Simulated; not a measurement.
## Strain response of YRh

These are results of an electronic-structure code, DFT r2SCAN, scalar-relativistic, plane waves, PAW, not measurements. Settings: 500 eV cutoff, 12×12×12 k-mesh, Gaussian smearing of 0.10 eV, no spin polarisation.

The relaxed crystal:

```
CELL_PARAMETERS angstrom
3.41661 0.00000 0.00000
0.00000 3.41661 0.00000
0.00000 0.00000 3.41661
ATOMIC_POSITIONS crystal
Y 0.50000 0.50000 0.50000
Rh 0.00000 0.00000 0.00000
```

Deformation: biaxial strain in the a-b plane, with the length and tilt of c and the atoms relaxed, all within the symmetry that the strain leaves. Energies are extrapolated to zero smearing.

```
strain (%)  ΔE (meV/atom) a (Å) b (Å) c (Å)
      -6.0           65.9  3.212  3.212  3.649
      -4.0           22.4  3.280  3.280  3.572
      -2.0            1.5  3.348  3.348  3.516
      +0.0            0.0  3.417  3.417  3.417
      +2.0            5.8  3.485  3.485  3.344
      +4.0           30.8  3.553  3.553  3.296
      +6.0           74.1  3.622  3.622  3.259
```

Task: Does one stiffness describe the whole range?

Result: No: the innermost pair of points gives (1/V) d²E/dε² = 148 GPa and a cubic fit over all points 324 GPa, so terms beyond the third order count over this range.

Task: How does the free axis c answer a small strain?

Result: Between the innermost points its strain is -1.26 times the applied one.

Wall time of the runs with 2 atoms in the input, where recorded: r2SCAN single point, 8.6 s; r2SCAN cell relaxation (6 runs), 75 to 97 s each. They ran on one thread (processor not recorded). The times give a sense of scale, and aren't a controlled comparison. The program was a development build.
